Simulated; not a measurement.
# BaTiO3: the change of pressure and largest V_zz with volume scale

Periodic Kohn-Sham DFT of a crystal at fixed atoms, scaled to volume_scale times the given cell; pressure positive in compression, energy less spherical unpolarised free atoms, largest_vzz the field gradient of largest size among the nuclei. The results are calculated, by an electronic-structure code.

The cell before it is scaled or strained (space group R3m, No. 160):
```
CELL_PARAMETERS angstrom
2.82770 1.63260 2.31770
-2.82770 1.63260 2.31770
0.00000 -3.26510 2.31770
ATOMIC_POSITIONS crystal
Ba 0.00000 0.00000 0.00000
Ti 0.51400 0.51400 0.51400
O 0.49160 0.49160 0.98150
O 0.49160 0.98150 0.49160
O 0.98150 0.49160 0.49160
```

Settings of every row: method frozen-core PAW; functional PBE; relativity scalar; k mesh 9x9x9; filling fermi-dirac; smearing width 0.05 eV; wave cutoff 420 eV; paw set soft_2.

Atom start moment: 0 on all atoms.

Limits: field gradient without spin-orbit coupling on heavy atoms; no spin-orbit coupling on heavy atoms.

```csv
row,volume scale,V (Å³/atom),pressure (GPa),largest V_zz (1e21 V/m^2)
1,0.94,12.069,17.689,1.628
2,0.96,12.326,?,?
3,0.98,12.583,8.794,1.963
4,0.99,12.711,6.852,2.045
5,1,12.839,5.011,2.126
6,1.01,12.968,3.265,2.205
7,1.02,13.096,1.609,2.282
8,1.04,13.353,-1.45,2.434
9,1.06,13.61,-4.201,2.582
```

Question: what pressure and largest V_zz should row 2 give?

Worked fit of pressure. Take u = (V_r/V)^(2/3) − 1 with V_r = 12.904 Å³ an atom, which is twice the finite (Eulerian) strain; such expansions in the strain, on which the Birch-Murnaghan equation of state is built, carry the rest volume and the bulk modulus. The shown rows have u = 0.04561, 0.01694, 0.0101, 0.00337, -0.00329, -0.0098, -0.02254, -0.03489. Least squares give pressure = 4.1198 + 263.28 × u + 728.01 × u² + 492 × u³ GPa; a parabola predicts inner rows, each left out in turn, worse (root mean square 0.008 against 0.004 GPa). The rows lie off it by 0.000, 0.003, -0.002, -0.004, 0.004, 0.000, 0.000, 0.000. The pressure vanishes at u = -0.0164, or V = 13.23 Å³ an atom, and there the bulk modulus at fixed shape and fractions is B = −V dP/dV = (2/3)(1 + u) dP/du = 157 GPa. Letting shape and atoms relax would as a rule lower it, by much in layered, chain or molecular crystals. The withheld row has u = 0.03102, so the fit gives 4.1198 + 263.28 × (0.03102) + 728.01 × (0.03102)² + 492 × (0.03102)³ = 13.002 GPa.

The calculation gave 13.003 GPa. The fit lies 0.001 GPa (0.0046 % of the column's range) below it, one unit of the last digit.

Worked fit of largest V_zz. Take t = volume scale − 1. The shown rows have t = -0.06, -0.02, -0.01, 0, 0.01, 0.02, 0.04, 0.06. Least squares give largest V_zz = 2.1253 + 7.952 × t − 5.68 × t² 1e21 V/m^2; a straight line predicts inner rows, each left out in turn, worse (root mean square 0.0065 against 0.00077 1e21 V/m^2). The rows lie off it by 0.000, -0.001, 0.000, 0.001, 0.001, 0.000, 0.000, 0.000. The withheld row has t = -0.04, so the fit gives 2.1253 + 7.952 × (-0.04) − 5.68 × (-0.04)² = 1.798 1e21 V/m^2.

The calculation gave 1.798 1e21 V/m^2. The fit meets it to the printed digit.

Cost: 9 timed runs behind this (inputs of 5 atoms) needed 9.1 to 28 s of wall time each (median 9.6 s), on 2 threads of Arm Neoverse V1 or Arm Neoverse V2. Launch command: `dft run input.yaml --threads 2 --pin off --max-ram 6144MiB --backend cpu --events-out ev --progress --plain --runs-dir out`. The hosts were shared, so the times are rough. The program was a development build.
